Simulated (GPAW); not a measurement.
# ZrO2 (Pca2_1) in GPAW: further runs, part 2 of 2

GPAW 26.7.0. The steps go on from the part before.

### Step 3. Single point, PBE+U

run.py reads:

```python
from ase.dft.bandgap import bandgap
from ase.io import read, write
from ase.units import GPa
from gpaw import GPAW, PW

atoms = read('ZrO2.xyz')

calc = GPAW(mode=PW(800),
            xc='PBE',
            kpts={'size': (4, 4, 4), 'gamma': True},
            occupations={'name': 'fermi-dirac', 'width': 0.05},
            setups={'Zr': ':d,4.0'},
            nbands=82,
            convergence={'density': 1e-05, 'energy': 1e-05},
            maxiter=150,
            txt='gpaw.txt')
atoms.calc = calc
energy = atoms.get_potential_energy()
forces = atoms.get_forces()
stress = atoms.get_stress()
calc.write('gs.gpw')
write('result.traj', atoms)
print(f'Energy: {energy:.6f} eV')
print('Forces (eV/A):')
print(forces.round(4))
print('Stress (GPa):', (stress / GPa).round(3))
print('Fermi level:', round(calc.get_fermi_level(), 4), 'eV')
print(f'Gap: {bandgap(calc)[0]:.4f} eV, direct: {bandgap(calc, direct=True)[0]:.4f} eV')
```

ZrO2.xyz reads:

```xyz
12
Lattice="5.2600000000 0.0000000000 0.0000000000 0.0000000000 5.0680000000 0.0000000000 0.0000000000 0.0000000000 5.0770000000" Properties=species:S:1:pos:R:3 pbc="T T T"
Zr     2.7878000000      3.7148440000      1.2692500000
Zr     2.4722000000      1.3531560000      3.8077500000
Zr     0.1578000000      1.3531560000      1.2692500000
Zr     5.1022000000      3.7148440000      3.8077500000
O      3.8345400000      2.3464840000      2.5385000000
O      1.4254600000      2.7215160000      0.0000000000
O      1.2045400000      2.7215160000      2.5385000000
O      4.0554600000      2.3464840000      0.0000000000
O      4.5288600000      4.7233760000      2.0003380000
O      0.7311400000      0.3446240000      4.5388380000
O      1.8988600000      0.3446240000      2.0003380000
O      3.3611400000      4.7233760000      4.5388380000
```

Potentials or basis: GPAW PAW data sets (gpaw-data 1.2.1), pw.

The run is started by

```bash
OMP_NUM_THREADS=1 python run.py
```

gpaw.txt:

```text
__  _  _
 | _ |_)|_||  |
 |__||  | ||/\| - 26.7.0

Input parameters:
  mode=PW(ecut=800.0),
  convergence={'density': 1e-05, 'energy': 1e-05},
  kpts=MonkhorstPack(size=(4, 4, 4), gamma=True),
  maxiter=150,
  nbands=82,
  occupations=Occupations(name='fermi-dirac', width=0.05),
  setups={'Zr': ':d,4.0'},
  xc=XC(name='PBE')

Diagonalizing LCAO Hamiltonian
Converting LCAO to pw mode
    .------------.
   /|       O    |
  / |           Zr
 * O|            |
 |  | O Zr     O |
 |  |     ZrO    |
 |  .-O----------.
 |Zr  O         /
 |/         O  /
 *------------*

Atoms  # Å, Bohr magnetons
|    | symbol |        x |        y |        z |    initial magnetic moments |
|----|--------|----------|----------|----------|-----------------------------|
|  0 |     Zr | 2.787800 | 3.714844 | 1.269250 | ( 0.0000,  0.0000,  0.0000) |
|  1 |     Zr | 2.472200 | 1.353156 | 3.807750 | ( 0.0000,  0.0000,  0.0000) |
|  2 |     Zr | 0.157800 | 1.353156 | 1.269250 | ( 0.0000,  0.0000,  0.0000) |
|  3 |     Zr | 5.102200 | 3.714844 | 3.807750 | ( 0.0000,  0.0000,  0.0000) |
|  4 |      O | 3.834540 | 2.346484 | 2.538500 | ( 0.0000,  0.0000,  0.0000) |
|  5 |      O | 1.425460 | 2.721516 | 0.000000 | ( 0.0000,  0.0000,  0.0000) |
|  6 |      O | 1.204540 | 2.721516 | 2.538500 | ( 0.0000,  0.0000,  0.0000) |
|  7 |      O | 4.055460 | 2.346484 | 0.000000 | ( 0.0000,  0.0000,  0.0000) |
|  8 |      O | 4.528860 | 4.723376 | 2.000338 | ( 0.0000,  0.0000,  0.0000) |
|  9 |      O | 0.731140 | 0.344624 | 4.538838 | ( 0.0000,  0.0000,  0.0000) |
| 10 |      O | 1.898860 | 0.344624 | 2.000338 | ( 0.0000,  0.0000,  0.0000) |
| 11 |      O | 3.361140 | 4.723376 | 4.538838 | ( 0.0000,  0.0000,  0.0000) |

Unit cell  # Å
| periodic |        x |        y |        z |  lengths |    angles |
|----------|----------|----------|----------|----------|-----------|
|      yes | 5.260000 | 0.000000 | 0.000000 | 5.260000 | 90.000000 |
|      yes | 0.000000 | 5.068000 | 0.000000 | 5.068000 | 90.000000 |
|      yes | 0.000000 | 0.000000 | 5.077000 | 5.077000 | 90.000000 |

Number of symmetries: 1
Symmetry operations  # r_c * U_cc + t_c -> r_c
|   | kind |            matrix            |
|---|------|------------------------------|
| 0 |  E   |  1, 0, 0,  0, 1, 0,  0, 0, 1 |

BZ-sampling:
  Number of BZ points: 64
  Number of IBZ points: 36

  Monkhorst-Pack size: [4, 4, 4]
  Monkhorst-Pack shift: [0.125, 0.125, 0.125]

K-points  # in reciprocal-cell coordinates
|     |                                coordinates |     weight |
|-----|--------------------------------------------|------------|
|   0 | (  0.00000000,   0.00000000,   0.00000000) | 0.01562500 |
|   1 | (  0.00000000,   0.00000000,   0.25000000) | 0.03125000 |
|   2 | (  0.00000000,   0.00000000,   0.50000000) | 0.01562500 |
|   3 | (  0.00000000,   0.25000000,  -0.25000000) | 0.03125000 |
|   4 | (  0.00000000,   0.25000000,   0.00000000) | 0.03125000 |
|   5 | (  0.00000000,   0.25000000,   0.25000000) | 0.03125000 |
|   6 | (  0.00000000,   0.25000000,   0.50000000) | 0.03125000 |
|   7 | (  0.00000000,   0.50000000,   0.00000000) | 0.01562500 |
|   8 | (  0.00000000,   0.50000000,   0.25000000) | 0.03125000 |
|   9 | (  0.00000000,   0.50000000,   0.50000000) | 0.01562500 |
| ... |                                            |            |
|  35 | (  0.50000000,   0.50000000,   0.50000000) | 0.01562500 |

Plane wave coefficients: 6992
Cutoff: 800.0 eV

Spin-components: 1 (collinear spins)
Bands:           82
Projectors:      64
Spin-degeneracy: 2
Datatype:        complex128

Parallelization:
  kpt:    1
  domain: 1
  band:   1

Density:
  Valence electrons: 96.0
  Components: 1
  Grid points: [35 35 35]
  Charge: 0.0  # |e|

Potential:
  Grid points: [35 35 35]

species:
  Zr:
    name:    Zirconium
    Z:       40.0
    valence: 12
    core:    28
    charge:  0.0  # [|e|]
    Hubbard: {U: 4.0,  # eV
              l: 2,
              scale: True}
    compensation charges:
      type: gauss
      rc: 0.40  # [Å]
      lmax: 2
    cutoffs:
      filter: 2.39  # [Å]
      core: 1.59  # [Å]
    projectors
    | kind |    occ | energy [eV] | rcut [Å] |
    |------|--------|-------------|----------|
    |   4s |  2.000 |     -54.478 |    1.323 |
    |   5s |  2.000 |      -4.438 |    1.323 |
    |   4p |  6.000 |     -32.467 |    1.334 |
    |   5p |  0.000 |      -1.470 |    1.334 |
    |   4d |  2.000 |      -3.600 |    1.244 |
    |    d |        |      23.611 |    1.244 |

    Using partial waves for Zr as LCAO basis

  O:
    name:    Oxygen
    Z:       8.0
    valence: 6
    core:    2
    charge:  0.0  # [|e|]
    compensation charges:
      type: gauss
      rc: 0.21  # [Å]
      lmax: 2
    cutoffs:
      filter: 1.17  # [Å]
      core: 0.83  # [Å]
    projectors
    | kind |    occ | energy [eV] | rcut [Å] |
    |------|--------|-------------|----------|
    |   2s |  2.000 |     -23.961 |    0.688 |
    |   2p |  4.000 |      -9.029 |    0.598 |
    |    s |        |       3.251 |    0.688 |
    |    p |        |      18.182 |    0.598 |
    |    d |        |       0.000 |    0.619 |

    Using partial waves for O as LCAO basis

Reference energy: -407901.103350  # eV

eigensolver:
  PPCG
  Converge bands: occupied
  niter=2

density mixing:
  MSR1-Mixer
  Pratt-step length: 0.05
  Maximum mixing coefficient: 0.75
  Old densities: 10
  SVD Regularization: 0.005
  Good broyden scale: 1.0
  Trust region scale: 1.0
  Backstep threshold: 4.0
  History deletion threshold: 6.0
  Fourier metric: weight=20.0, sigma=0.015

occupation numbers:
  Fermi-Dirac:
    width: 0.0500  # eV

poisson solver:
  ecut: 6400.0  # eV

xc functional:
  name: PBE with 2 nearest neighbor stencil

convergence criteria:
- Maximum integral of absolute [dens]ity change: 1e-05 electrons / valence electron
- Maximum [total energy] change in last 3 cyles: 1e-05 eV / valence electron
- Maximum integral of absolute [eigenst]ate change: 4e-08 eV^2 / valence electron
maximum number of iterations: 150

SCF iterations
|iter     | |      energy | eigst |  dens |
|---------|-|-------------|-------|-------|
|iter:   1| | -120.413582 | +0.51 |       |
|iter:   2| | -115.362676 | -0.65 | -0.78 |
|iter:   3| | -101.640162 | +0.13 | -0.83 |
|iter:   4| | -101.748398 | -1.86 | -1.44 |
|iter:   5| | -101.836792 | -2.20 | -1.68 |
|iter:   6| | -101.833656 | -3.16 | -2.45 |
|iter:   7| | -101.834452 | -4.07 | -2.79 |
|iter:   8| | -101.834556c| -4.94 | -3.29 |
|iter:   9| | -101.834588c| -6.05 | -3.74 |
|iter:  10| | -101.834588c| -7.29 | -4.58 |
|iter:  11| | -101.834588c| -8.01c| -5.15c|

Converged in 11 steps
Energy contributions relative to reference atoms: (reference = -407901.103350)

Energy contributions:
  Kinetic:         106.736999
  Coulomb:        -122.362042
  Zero:              2.589239
  External:          0.000000
  Xc:              -88.798785
  Entropy:          -0.000000
  Spinorbit:         0.000000
  ----------------------------
  Free energy:    -101.834588
  Extrapolated:   -101.834588

dipole moment: (-0.000001, 0.000004, -24.156975)  # |e|*Ang

Fermi level: 8.892
Eigenvalues  # (at kpt = [0.000, 0.000, 0.000])
| band index |      eig [eV] | occ [0-2] |
|------------|---------------|-----------|
|          0 |       -40.909 |     2.000 |
|        ... |               |           |
|         40 |         6.388 |     2.000 |
|         41 |         6.599 |     2.000 |
|         42 |         6.769 |     2.000 |
|         43 |         6.803 |     2.000 |
|         44 |         7.049 |     2.000 |
|         45 |         7.443 |     2.000 |
[... 8 lines left out ...]
|         54 |        14.020 |     0.000 |
|         55 |        14.021 |     0.000 |
|        ... |               |           |
|         81 |        24.739 |     0.000 |

Gap: 4.829 eV
Transition (v -> c):
  (s=0, k=0, n=47, [0.00, 0.00, 0.00]) -> (s=0, k=24, n=48, [0.25, 0.50, 0.25])
Direct/indirect transitions are different
Direct gap: 5.033 eV
Transition at: (s=0, k=7, n=47, [0.00, 0.50, 0.00])

Forces  # eV/Ang
|        x |        y |        z |
|----------|----------|----------|
|  0.06019 |  0.15575 | -0.14281 |  # Zr   0
| -0.06020 | -0.15572 | -0.14276 |  # Zr   1
|  0.06018 | -0.15574 | -0.14280 |  # Zr   2
| -0.06019 |  0.15571 | -0.14276 |  # Zr   3
|  0.36097 | -0.09183 |  0.08319 |  # O    4
| -0.36098 |  0.09185 |  0.08319 |  # O    5
|  0.36099 |  0.09184 |  0.08321 |  # O    6
| -0.36101 | -0.09186 |  0.08320 |  # O    7
|  0.02707 | -0.03485 |  0.05991 |  # O    8
| -0.02707 |  0.03485 |  0.05976 |  # O    9
|  0.02755 |  0.03483 |  0.05990 |  # O   10
| -0.02757 | -0.03485 |  0.05976 |  # O   11

Stress tensor  # eV/Ang^3
|         x |         y |         z |
|-----------|-----------|-----------|
| -0.080835 |  0.000002 | -0.000001 |
|  0.000002 | -0.083634 |  0.000000 |
| -0.000001 |  0.000000 | -0.081867 |

# Writing to gs.gpw (mode='')
```

Results:

```
Free energy            : -101.8346 eV
Pressure               : 13.2 GPa
Largest force          : 0.382 eV/Å
Band gap on the k mesh : 4.83 eV, indirect (least direct gap 5.03 eV)
```

Forces on the atoms (eV/Å):
```
Zr   0.060  0.156 -0.143
Zr  -0.060 -0.156 -0.143
Zr   0.060 -0.156 -0.143
Zr  -0.060  0.156 -0.143
O    0.361 -0.092  0.083
O   -0.361  0.092  0.083
O    0.361  0.092  0.083
O   -0.361 -0.092  0.083
O    0.027 -0.035  0.060
O   -0.027  0.035  0.060
O    0.028  0.035  0.060
O   -0.028 -0.035  0.060
```
